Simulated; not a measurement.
RbCl:

```
Rb Cl
1.0
     0.00000    3.27400    3.27400
     3.27400    0.00000    3.27400
     3.27400    3.27400    0.00000
Rb Cl
1 1
Direct
  0.00000 0.00000 0.00000
  0.50000 0.50000 0.50000
```

Base run:

| Item | Value |
| --- | --- |
| Program | unnamed code |
| Functional | LDA |
| Potentials or basis | all-electron LAPW, scalar-relativistic |
| Cutoff | 130 eV (chosen from the basis error) |
| Basis error allowed | 0.001 eV/atom |
| k mesh | 7 × 7 × 7 |
| Occupations | fermi-dirac, width 0.05 eV |
| Spin | no spin polarisation |

Its results: band gap on the k mesh 4.60 eV, direct; pressure -1.4 GPa.

Task: The run is repeated on the same cell with these changes: functional from LDA to r2SCAN. What comes out?

Result: Band gap on the k mesh 5.65 eV, direct; pressure 0.5 GPa.

r2SCAN gives the wider gap, since meta-GGAs in the generalised Kohn-Sham scheme recover part of the derivative discontinuity.

Wall times with 2 atoms in the input: LDA band structure, 7.5 s; r2SCAN band structure, 10 s. They ran on one thread of Intel Xeon Platinum 8375C (Ice Lake). This isn't a like-for-like benchmark. The hosts were shared, and the program was a development build.
